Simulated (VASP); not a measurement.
# SiC (Moissanite 3C) (F-43m) in VASP: settings compared, part 2 of 2

VASP 6.6.1. Earlier steps stand in the parts before.

## Step 3: Band structure, LAK

INCAR

```
PREC = Accurate
ENCUT = 520
EDIFF = 1E-6
ISMEAR = -1
SIGMA = 0.05
LREAL = F
LASPH = T
NELM = 60
ALGO = Normal
ISIF = 2
LWAVE = F
LCHARG = F
METAGGA = LAK
LMIXTAU = T
NBANDS = 11
```

KPOINTS

```
Automatic mesh
0
Gamma
  10 10 10
```

POSCAR

```
SiC
1.0
    0.0000000000      2.1790000000      2.1790000000
    2.1790000000      0.0000000000      2.1790000000
    2.1790000000      2.1790000000      0.0000000000
Si C
1 1
Direct
    0.0000000000      0.0000000000      0.0000000000
    0.7500000000      0.7500000000      0.7500000000
```

KPOINTS_OPT

```
path GXWKGLUWLK,UX
10
line-mode
reciprocal
 0.0000000000  0.0000000000  0.0000000000  G
 0.5000000000  0.0000000000  0.5000000000  X

 0.5000000000  0.0000000000  0.5000000000  X
 0.5000000000  0.2500000000  0.7500000000  W

 0.5000000000  0.2500000000  0.7500000000  W
 0.3750000000  0.3750000000  0.7500000000  K

 0.3750000000  0.3750000000  0.7500000000  K
 0.0000000000  0.0000000000  0.0000000000  G

 0.0000000000  0.0000000000  0.0000000000  G
 0.5000000000  0.5000000000  0.5000000000  L

 0.5000000000  0.5000000000  0.5000000000  L
 0.6250000000  0.2500000000  0.6250000000  U

 0.6250000000  0.2500000000  0.6250000000  U
 0.5000000000  0.2500000000  0.7500000000  W

 0.5000000000  0.2500000000  0.7500000000  W
 0.5000000000  0.5000000000  0.5000000000  L

 0.5000000000  0.5000000000  0.5000000000  L
 0.3750000000  0.3750000000  0.7500000000  K

 0.6250000000  0.2500000000  0.6250000000  U
 0.5000000000  0.0000000000  0.5000000000  X
```

Potentials or basis: VASP PAW PBE potentials, release 64 (Si, C).

Run with:

```bash
$ cat potpaw_PBE.64/Si/POTCAR potpaw_PBE.64/C/POTCAR > POTCAR
$ mpirun -np 1 vasp_std > vasp.out
```

OUTCAR:

```text
PREC = Accurate
   ENCUT = 520
   EDIFF = 1E-6
   ISMEAR = -1
   LREAL = F
   LASPH = T
   NELM = 60
   ISIF = 2
   METAGGA = LAK

 ion  position               nearest neighbor table
   1  0.000  0.000  0.000-   2 1.89   2 1.89   2 1.89   2 1.89
   2  0.750  0.750  0.750-   1 1.89   1 1.89   1 1.89   1 1.89

  LATTYP: Found a face centered cubic cell.
 ALAT       =     4.3580000000

  Lattice vectors:

[... 519 lines left out ...]
     11      31.1112      0.00000

 [... further k-points ...]

------------------------ aborting loop because EDIFF is reached ----------------------------------------

  FORCE on cell =-STRESS in cart. coord.  units (eV):
  Direction    XX          YY          ZZ          XY          YZ          ZX
  --------------------------------------------------------------------------------------
  -------------------------------------------------------------------------------------
  Total        0.1716557      0.1716557      0.1716557      0.0000000      0.0000000      0.0000000
  in kB       13.2912860     13.2912860     13.2912860      0.0000000      0.0000000      0.0000000
  external PRESSURE =      13.2912860 kB  Pullay stress =       0.0000000 kB

 VOLUME and BASIS-vectors are now :
 -----------------------------------------------------------------------------
  energy-cutoff  :      520.00
  volume of cell :       20.69
      direct lattice vectors                 reciprocal lattice vectors
     0.000000000  2.179000000  2.179000000    -0.229463056  0.229463056  0.229463056
     2.179000000  0.000000000  2.179000000     0.229463056 -0.229463056  0.229463056
     2.179000000  2.179000000  0.000000000     0.229463056  0.229463056 -0.229463056

 POSITION                                       TOTAL-FORCE (eV/Angst)
 -----------------------------------------------------------------------------------
      0.00000      0.00000      0.00000        -0.000000     -0.000000     -0.000000
      3.26850      3.26850      3.26850         0.000000      0.000000      0.000000
 -----------------------------------------------------------------------------------
    total drift:                               -0.000002     -0.000002     -0.000002

  FREE ENERGIE OF THE ION-ELECTRON SYSTEM (eV)
  ---------------------------------------------------
  free  energy   TOTEN  =       -14.2124082032 eV

  energy  without entropy=      -14.2124082032  energy(sigma->0) =      -14.21240820
```

What came out:

```yaml
Free_energy: -14.2124 eV
Pressure: 1.3 GPa
Band_gap_on_the_k_mesh: 2.18 eV, indirect (least direct gap 5.54 eV)
Band_gap_along_the_path: 2.18 eV, indirect (least direct gap 5.54 eV)
```

Levels at the corners of the path, in eV from the valence-band top:
| point | band 1 | band 2 | band 3 | band 4 | band 5 | band 6 | band 7 | band 8 | band 9 |
| --- | --- | --- | --- | --- | --- | --- | --- | --- | --- |
| Γ | -16.36 | 0.00 | 0.00 | 0.00 | 7.42 | 8.10 | 8.10 | 8.10 | 15.38 |
| X | -11.34 | -8.07 | -3.35 | -3.35 | 2.18 | 5.24 | 15.71 | 15.71 | 16.76 |
| X | -11.34 | -8.07 | -3.35 | -3.35 | 2.18 | 5.24 | 15.71 | 15.71 | 16.76 |
| W | -11.14 | -7.30 | -5.10 | -4.72 | 6.15 | 10.54 | 10.63 | 10.93 | 15.91 |
| W | -11.14 | -7.30 | -5.10 | -4.72 | 6.15 | 10.54 | 10.63 | 10.93 | 15.91 |
| K | -11.36 | -7.54 | -5.63 | -2.73 | 3.98 | 8.84 | 13.15 | 13.97 | 14.62 |
| K | -11.36 | -7.54 | -5.63 | -2.73 | 3.98 | 8.84 | 13.15 | 13.97 | 14.62 |
| Γ | -16.36 | 0.00 | 0.00 | 0.00 | 7.42 | 8.10 | 8.10 | 8.10 | 15.38 |
| Γ | -16.36 | 0.00 | 0.00 | 0.00 | 7.42 | 8.10 | 8.10 | 8.10 | 15.38 |
| L | -12.80 | -8.76 | -1.13 | -1.13 | 6.42 | 8.05 | 8.05 | 11.66 | 18.22 |
| L | -12.80 | -8.76 | -1.13 | -1.13 | 6.42 | 8.05 | 8.05 | 11.66 | 18.22 |
| U | -11.36 | -7.54 | -5.63 | -2.73 | 3.98 | 8.84 | 13.15 | 13.97 | 14.62 |
| U | -11.36 | -7.54 | -5.63 | -2.73 | 3.98 | 8.84 | 13.15 | 13.97 | 14.62 |
| W | -11.14 | -7.30 | -5.10 | -4.72 | 6.15 | 10.54 | 10.63 | 10.93 | 15.91 |
| W | -11.14 | -7.30 | -5.10 | -4.72 | 6.15 | 10.54 | 10.63 | 10.93 | 15.91 |
| L | -12.80 | -8.76 | -1.13 | -1.13 | 6.42 | 8.05 | 8.05 | 11.66 | 18.22 |
| L | -12.80 | -8.76 | -1.13 | -1.13 | 6.42 | 8.05 | 8.05 | 11.66 | 18.22 |
| K | -11.36 | -7.54 | -5.63 | -2.73 | 3.98 | 8.84 | 13.15 | 13.97 | 14.62 |
| U | -11.36 | -7.54 | -5.63 | -2.73 | 3.98 | 8.84 | 13.15 | 13.97 | 14.62 |
| X | -11.34 | -8.07 | -3.35 | -3.35 | 2.18 | 5.24 | 15.71 | 15.71 | 16.76 |

Caveat: the PAW data sets were made with another functional, which shifts forces and pressure a little.

## Step 4: Comparison with measurements

Step 3. A measured gap of SiC is 2.4 eV (indirect; quoted in “Insight into the structural, elastic and electronic properties of a new orthorhombic 6O-SiC polytype”, 2020, pmc:7200658); the calculated 2.18 eV misses it by -0.22 eV. The value is that of LAK, without temperature or zero-point motion.
